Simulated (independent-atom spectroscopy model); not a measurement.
Simulated microprobe data: single-scattering Monte Carlo (8000 tracks, Dirac elastic cross sections, Joy-Luo stopping), k-ratios against notional pure-element standards, absorption on the way out, no fluorescence or Coster-Kronig feeding. H to Be give no line.

Q: At 20 keV and take-off angle 52.5° a compound of density 8.695 g/cm³ gives the k-ratios Eu Lα 0.327, P Kα 0.110, Rh Lα 0.420. It holds only these elements. What is its simplest formula?

A: The composition follows by iterating the matrix correction: EuP₂Rh₂, with mass fractions Eu 36.2 %, P 14.8 %, Rh 49.0 %. The matrix corrections, mass fraction over k-ratio, are Eu 1.11, P 1.34, Rh 1.17; the escaping fractions of the generated X-rays are Eu 0.91, P 0.57, Rh 0.71.

Run: 0.88 s of CPU time on 1 thread of Intel(R) Xeon(R) Processor @ 2.60GHz (shared host), peak memory 0.87 GiB. The time includes the standards where they had not yet been cached.
